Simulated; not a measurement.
Runs of the program on ZrNi. It takes space group Cmcm (No. 63, orthorhombic). The conventional cell has a = 3.268 Å, b = 9.937 Å, c = 4.101 Å, α = 90.00°, β = 90.00°, γ = 90.00°. Around Zr (site symmetry m2m) lie 7 Ni at 2.68 to 2.77 Å. Ni (site symmetry m2m) is surrounded by 2 Ni at 2.62 Å and 7 Zr at 2.68 to 2.77 Å.

```tsv
level	gap on the mesh (eV)	pressure (GPa)	moment (μB)	relaxed volume (Å³/atom)
PBEsol+D4	none	0.0	0.00	15.99
PBEsol+D3(BJ)	none	0.0	0.00	(a)
PBEsol	none	0.0	0.00	16.16
PBEsol+D3(BJ)-ATM	none	0.0	0.00	15.71
```

Alike in all rows: task relaxation of cell and atoms; potentials or basis built-in PAW; spin collinear, ferromagnetic start; cell relaxed; k mesh 9 × 9 × 7; cutoff (eV) 420; smearing fermi-dirac 0.05 eV.

**Question.** Fill in the values left out.

**Answer.** (a) 15.60.

Caveats: the plane-wave basis is chosen anew once the cell has moved, so the energies of steps on either side of that aren't comparable; the PAW data sets come from PBE, with cores solved anew for the run's functional, which leaves a small shift of forces and pressure; the starting moments weren't kept; pairwise dispersion overbinds metals, which lowers pressure and volume (some runs).

A k mesh can miss the band edges, and the runs leave out spin-orbit coupling on Zr.

A gap of «none» marks a metal or a gap under the smearing width.

Timing: 4 timed runs behind this (inputs of 4 atoms) needed 3.4 to 3.8 min of wall time each, on one thread of Intel Xeon at 2.3 GHz. For example: PBEsol+D3(BJ) cell relaxation, 3.4 min; PBEsol+D4 cell relaxation, 3.5 min; PBEsol cell relaxation, 3.6 min. Each time covers all that its run computed. The hosts were shared with other jobs. The program was a development build.
